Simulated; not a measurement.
The cell is COD entry 1509569, as deposited and not checked against the literature; nothing was relaxed.

ZrAg: DFT, PBE, all-electron LAPW, scalar-relativistic.

Command: `dft run input.yaml --threads 1 --pin off --max-ram 3072MiB --backend cpu --events-out ev --progress --plain --runs-dir out` The run took about 65 s on 1 thread of a shared machine.

```yaml
crystal:
  lattice:
    - [3.468, 0.0, 0.0]
    - [0.0, 3.468, 0.0]
    - [0.0, 0.0, 6.603]
  atoms:
    - { symbol: Zr, position: [0.0, 0.5, 0.645] }
    - { symbol: Zr, position: [0.5, 0.0, 0.355] }
    - { symbol: Ag, position: [0.0, 0.5, 0.105] }
    - { symbol: Ag, position: [0.5, 0.0, 0.895] }
kpoints:
  mp_grid: { grid: [10, 10, 5] }
  band_path:
    path:
      - [0.0, 0.0, 0.0]
      - [0.0, 0.5, 0.0]
      - [0.5, 0.5, 0.0]
      - [0.0, 0.0, 0.0]
      - [0.0, 0.0, 0.5]
      - [0.0, 0.5, 0.5]
      - [0.5, 0.5, 0.5]
      - [0.0, 0.0, 0.5]
      - [0.0, 0.5, 0.0]
    npoints: 8
scf:
  occupations: { method: fermi_dirac, width: 0.05 }
hamiltonian:
  xc: pbe
  pseudopotentials: { kind: all_electron, lapw: { basis_error: 0.0005 } }
output:
  forces: true
  stress: true
  eigenvalues: true
  populations: true
  dos: { projected: true, de: 0.2, e_range: [-14, 8] }
```

Output:

```
Zr: projections on atomic orbitals take those of the free atom 1s2 2s2 2p6 3s2 3p6 3d10 4s2 4p6 4d2 5s2, of charge +0.00 (hamiltonian.pseudopotentials.projection_atoms)
Ag: projections on atomic orbitals take those of the free atom 1s2 2s2 2p6 3s2 3p6 3d10 4s2 4p6 4d10 5s1, of charge +0.00 (hamiltonian.pseudopotentials.projection_atoms)
LAPW: plane waves up to 8.473 Å⁻¹, error target 5.0e-4 eV per atom; small_component_spin mean_spin; Zr in spheres of 1.409 Å, 28 of its electrons in bands, Dirac shells []; Ag in spheres of 1.409 Å, 29 of its electrons in bands, Dirac shells []
Engine: dft
Pseudopotentials: kind: all_electron
Pseudopotential: Zr, LAPW, valence charge 28, Koelling and Harmon's equation, gaussian nucleus
Pseudopotential: Ag, LAPW, valence charge 29, Koelling and Harmon's equation, gaussian nucleus
Functional definition: PBE
  parameter kappa = 0.804
  parameter beta = 0.06672455060314922
  exchange = pbe_x(kappa = kappa, mu = beta*pi^2/3)
  correlation = pbe_c(beta = beta)
Crystal: 4 atoms, lattice volume = 79.414 Å³
Basis set: ecut = 273.52958341147365 eV, 821 PW (Γ), exchange–correlation at level 2
Bands: 69, of which v1, the nominal top of the filled ones, is band 57 counted from 1 (56 counted from 0)
Symmetry: 16 space group operations
Space group: P4/nmm (ITA 129), of the structure as read, at distance tolerance 4.3e-5 Å
k-points: 63 of 500
Non-local potential: Zr, projectors of the file, none
Non-local potential: Ag, projectors of the file, none
Initial density: superposition of atomic densities (chi_scale 0.1, normalization cell, long waves kept (reshape's long-wave potential 0.18 eV rms))
Initial wavefunctions: plane waves of lowest kinetic energy (no species holds an atomic orbital)
Functional: x = pbe(κ = 0.804, μ = 0.2195149727645171), c = pbe(β = 0.06672455060314922)
iter 1 solved again at ethr=1.02e-2 eV; its pass at ethr=1.00e-1 eV (dr2=1.16e1 eV) is discarded
SCF iter   1: F=—  HF=-485170.445933 eV  |F-HF|=—  |Δ(HF+E_count)|=         —  Δρ=5.04e-2  dr2=1.16e1  ethr=1.02e-2  ⟨swp⟩=2.0  Hψ=26133  notcnv=0
preconditioner: auto → Kerker (q_TF=auto, 2.898 Å⁻¹)  [metal: Δε(μ)=0.003 eV  Ē_g=6.950 eV  σ=0.050 eV  W_gap=0.01  n_scr=38 (ndim 8)  ℏωp=22.8 eV  f_vac=0.000  D(μ)=2.59/eV (n_scr^D=16)]
iter 2 solved again at ethr=5.69e-4 eV; its pass at ethr=1.02e-2 eV (dr2=6.49e-1 eV) is discarded
SCF iter   2: F=—  HF=-485169.077727 eV  |F-HF|=—  |Δ(HF+E_count)|=    1.37e0  Δρ=2.18e-2  dr2=6.49e-1  ethr=5.69e-4  ⟨swp⟩=2.0  Hψ=21047  notcnv=0
SCF iter   3: F=—  HF=-485167.606582 eV  |F-HF|=—  |Δ(HF+E_count)|=    1.47e0  Δρ=1.71e-2  dr2=1.33e0  ethr=5.69e-4  ⟨swp⟩=2.4  Hψ=12529  notcnv=0
SCF iter   4: F=—  HF=-485167.435010 eV  |F-HF|=—  |Δ(HF+E_count)|=         —  Δρ=9.62e-3  dr2=5.72e-1  ethr=5.69e-4  ⟨swp⟩=2.0  Hψ=11846  notcnv=0
the basis was enlarged: its passes take 1.4 MiB over the memory plan, 1 of 1 planned eigensolver slots
SCF iter   5: F=—  HF=-485167.335724 eV  |F-HF|=—  |Δ(HF+E_count)|=   9.93e-2  Δρ=2.47e-3  dr2=3.10e-2  ethr=5.01e-4  ⟨swp⟩=2.0  Hψ=11853  notcnv=0
SCF iter   6: F=—  HF=-485167.330478 eV  |F-HF|=—  |Δ(HF+E_count)|=   5.25e-3  Δρ=1.21e-3  dr2=1.13e-3  ethr=2.71e-5  ⟨swp⟩=2.0  Hψ=12820  notcnv=0
SCF iter   7: F=—  HF=-485167.330007 eV  |F-HF|=—  |Δ(HF+E_count)|=   4.72e-4  Δρ=4.25e-4  dr2=2.19e-4  ethr=9.93e-7  ⟨swp⟩=2.0  Hψ=12751  notcnv=0
SCF iter   8: F=—  HF=-485167.329985 eV  |F-HF|=—  |Δ(HF+E_count)|=   2.15e-5  Δρ=2.07e-4  dr2=1.46e-4  ethr=1.92e-7  ⟨swp⟩=2.0  Hψ=12751  notcnv=0
SCF iter   9: F=—  HF=-485167.329948 eV  |F-HF|=—  |Δ(HF+E_count)|=   3.73e-5  Δρ=7.30e-5  dr2=1.62e-5  ethr=1.28e-7  ⟨swp⟩=2.0  Hψ=12751  notcnv=0
SCF iter  10: F=—  HF=-485167.329943 eV  |F-HF|=—  |Δ(HF+E_count)|=   5.15e-6  Δρ=1.99e-5  dr2=5.82e-7  ethr=1.42e-8  ⟨swp⟩=2.0  Hψ=12751  notcnv=0
SCF iter  11: F=-485167.329943 eV  HF=-485167.329943 eV  |F-HF|=9.23e-8  |Δ(HF+E_count)|=   8.02e-8  Δρ=7.09e-6  dr2=7.93e-8  ethr=5.10e-10  ⟨swp⟩=2.0  Hψ=12751  notcnv=0
SCF 1 converged in 11 iterations: F = -485167.329943 eV  dr2 = 7.93e-8
NSCF: frozen V_eff on 65 k-points
SCF converged after 11 iterations
Free energy (F): -485167.329943 eV
Harris-Foulkes:  -485167.329943 eV  (|F-HF|=9.23e-8)
Internal energy: -485167.309247 eV  (E = F + TS)
E sigma→0 (E₀):  -485167.319595 eV
Entropy (-TS):   -0.020696 eV (-5.174 meV/atom)
Fermi energy:    17.530064 eV
--- Per-component energies (eV) ---
  E_band       = -13930.572617
  E_kinetic    = 504799.604982
  E_xc         = -14354.256893
  E_electrostatic = -975612.657336  (all electrons and nuclei)
  E_smearing   = -0.020696  (= −TS)
  E_closure    = 0.000000  (closes the sum)
  E_atoms      = -485146.792175  (free atoms, spherical and without spin; not in F)
  Σ components = -485167.329943   (vs F -485167.329943, Δ=0.00e0)
  Basis errors (estimates in eV, not in F): energy 9.2e-5 per atom: plane waves 7.9e-5 (4.1e-5 summed), levels above the bands 1.1e-69, relativity 3.5e-8, radial functions 1.2e-5, core shells 5.6e-7; eigenvalues (radial functions only) 3.4e-7; not estimated: angular momenta, meshes, grids; target (lapw.basis_error) 5.0e-4; muffin-tin radii Zr 1.409 Å, Ag 1.409 Å
--- Forces (eV/Å), atoms counted from 1 ---
  atom   1  Zr     0.00000000     0.00000000    -0.10846161
  atom   2  Zr     0.00000000     0.00000000     0.10846161
  atom   3  Ag     0.00000000     0.00000000     0.45672561
  atom   4  Ag     0.00000000     0.00000000    -0.45672561
  max |Σ_I F_I| component: 0.00e0 eV/Å
--- Stress (GPa, compression-positive) ---
        2.449547       0.000000       0.000000
        0.000000       2.449547       0.000000
        0.000000       0.000000       2.825373
  P = ⅓ Tr σ = 2.5748 GPa (25.748 kbar)
--- Band table (eV; the first three rows and the last of 63) ---
  k-point 0: bands = ["-338.4898", "-338.4898", "-338.4898", "-338.4898", "-338.4897", "-338.4897", "-338.4860", "-338.4860", "-338.4760", "-338.4760", "-294.3362", "-294.3362", "-294.3291", "-294.3291", "-294.3291", "-294.3291", "-151.4950", "-151.4950", "-151.4882", "-151.4882", "-151.4882", "-151.4882", "-151.4868", "-151.4868", "-151.4839", "-151.4839", "-75.1200", "-75.1035", "-38.5947", "-38.5898", "-38.5898", "-38.5561", "-38.5166", "-38.5166", "-31.4813", "-31.3529", "-9.7107", "-9.4544", "-9.4544", "-9.3189", "-9.1603", "-9.1603", "10.4017", "11.1988", "11.4451", "12.0606", "12.3559", "12.3559", "12.5637", "12.8292", "12.9048", "12.9048", "13.5322", "14.0649", "15.4475", "16.0252", "18.3425", "18.3425", "18.5400", "19.1356", "19.8014", "20.9391", "20.9391", "21.0087", "21.6085", "23.6831", "23.6831", "25.4652", "28.4553"]
  k-point 1: bands = ["-338.4898", "-338.4898", "-338.4898", "-338.4898", "-338.4897", "-338.4897", "-338.4860", "-338.4860", "-338.4760", "-338.4760", "-294.3362", "-294.3362", "-294.3291", "-294.3291", "-294.3291", "-294.3291", "-151.4950", "-151.4950", "-151.4882", "-151.4882", "-151.4882", "-151.4882", "-151.4868", "-151.4868", "-151.4839", "-151.4839", "-75.1200", "-75.1035", "-38.5947", "-38.5898", "-38.5898", "-38.5561", "-38.5166", "-38.5166", "-31.4810", "-31.3531", "-9.7093", "-9.4546", "-9.4546", "-9.3211", "-9.1601", "-9.1601", "10.5412", "11.2090", "11.4876", "12.0621", "12.3529", "12.3529", "12.5489", "12.8048", "12.9122", "12.9122", "13.5293", "13.6086", "15.5677", "16.0455", "18.4368", "18.4368", "18.5427", "19.4827", "19.8076", "20.5098", "20.5098", "20.9605", "21.6044", "24.3840", "24.3840", "25.0864", "28.7161"]
  k-point 2: bands = ["-338.4898", "-338.4898", "-338.4898", "-338.4898", "-338.4897", "-338.4897", "-338.4860", "-338.4860", "-338.4760", "-338.4760", "-294.3362", "-294.3362", "-294.3291", "-294.3291", "-294.3291", "-294.3291", "-151.4950", "-151.4950", "-151.4882", "-151.4882", "-151.4882", "-151.4882", "-151.4868", "-151.4868", "-151.4839", "-151.4839", "-75.1200", "-75.1035", "-38.5947", "-38.5898", "-38.5898", "-38.5562", "-38.5166", "-38.5166", "-31.4807", "-31.3535", "-9.7070", "-9.4549", "-9.4549", "-9.3247", "-9.1598", "-9.1598", "10.8369", "11.2260", "11.5548", "12.0646", "12.3481", "12.3481", "12.5082", "12.7653", "12.9239", "12.9239", "12.9705", "13.5246", "15.6180", "16.0779", "18.5470", "18.6575", "18.6575", "19.8177", "19.9037", "19.9037", "20.0869", "20.9395", "21.5978", "24.3960", "25.8526", "25.8526", "27.6999"]
  k-point 62: bands = ["-338.4898", "-338.4898", "-338.4898", "-338.4898", "-338.4897", "-338.4897", "-338.4860", "-338.4860", "-338.4760", "-338.4760", "-294.3362", "-294.3362", "-294.3291", "-294.3291", "-294.3291", "-294.3291", "-151.4950", "-151.4950", "-151.4882", "-151.4882", "-151.4882", "-151.4882", "-151.4868", "-151.4868", "-151.4839", "-151.4839", "-75.1112", "-75.1112", "-38.6075", "-38.6075", "-38.5739", "-38.5739", "-38.5145", "-38.5145", "-31.3824", "-31.3824", "-9.7444", "-9.7444", "-9.4676", "-9.4676", "-9.3068", "-9.3068", "11.5729", "11.5729", "11.8896", "11.8896", "12.4976", "12.4976", "12.8054", "12.8054", "13.2617", "13.2617", "15.2162", "15.2162", "16.2091", "16.2091", "16.8988", "16.8988", "19.3588", "19.3588", "21.0421", "21.0421", "21.8401", "21.8401", "22.8604", "22.8604", "24.1206", "24.1206", "26.2111"]
--- Löwdin populations: 4 sites ---
  site symbol       q [e]
     0     Zr     40.0150
     1     Zr     40.0150
     2     Ag     46.7472
     3     Ag     46.7472
  spilling = 0.002733 (of n_electrons = 174.000000)
```

populations.tsv:

```
# site	symbol	l	j	q
# orbitals = lowdin
# n_electrons = 174.000000
# spilling = 0.002733
# projection_atom_Zr: 1s2 2s2 2p6 3s2 3p6 3d10 4s2 4p6 4d2 5s2
# projection_atom_Ag: 1s2 2s2 2p6 3s2 3p6 3d10 4s2 4p6 4d10 5s1
0	Zr	0_1S	-	1.999998
0	Zr	0_2S	-	1.999891
0	Zr	0_3S	-	1.998019
0	Zr	0_4S	-	1.961943
0	Zr	0_5S	-	0.875186
0	Zr	1_2P	-	6.000000
0	Zr	1_3P	-	5.999939
0	Zr	1_4P	-	5.986713
0	Zr	2_3D	-	9.999982
0	Zr	2_4D	-	3.193367
1	Zr	0_1S	-	1.999998
1	Zr	0_2S	-	1.999891
1	Zr	0_3S	-	1.998019
1	Zr	0_4S	-	1.961943
1	Zr	0_5S	-	0.875186
1	Zr	1_2P	-	6.000000
1	Zr	1_3P	-	5.999939
1	Zr	1_4P	-	5.986713
1	Zr	2_3D	-	9.999982
1	Zr	2_4D	-	3.193367
2	Ag	0_1S	-	1.999998
2	Ag	0_2S	-	1.999917
2	Ag	0_3S	-	1.998697
2	Ag	0_4S	-	1.979688
2	Ag	0_5S	-	1.040874
2	Ag	1_2P	-	6.000000
2	Ag	1_3P	-	5.999969
2	Ag	1_4P	-	5.995719
2	Ag	2_3D	-	9.999997
2	Ag	2_4D	-	9.732334
3	Ag	0_1S	-	1.999998
3	Ag	0_2S	-	1.999917
3	Ag	0_3S	-	1.998697
3	Ag	0_4S	-	1.979688
3	Ag	0_5S	-	1.040874
3	Ag	1_2P	-	6.000000
3	Ag	1_3P	-	5.999969
3	Ag	1_4P	-	5.995719
3	Ag	2_3D	-	9.999997
3	Ag	2_4D	-	9.732334
```
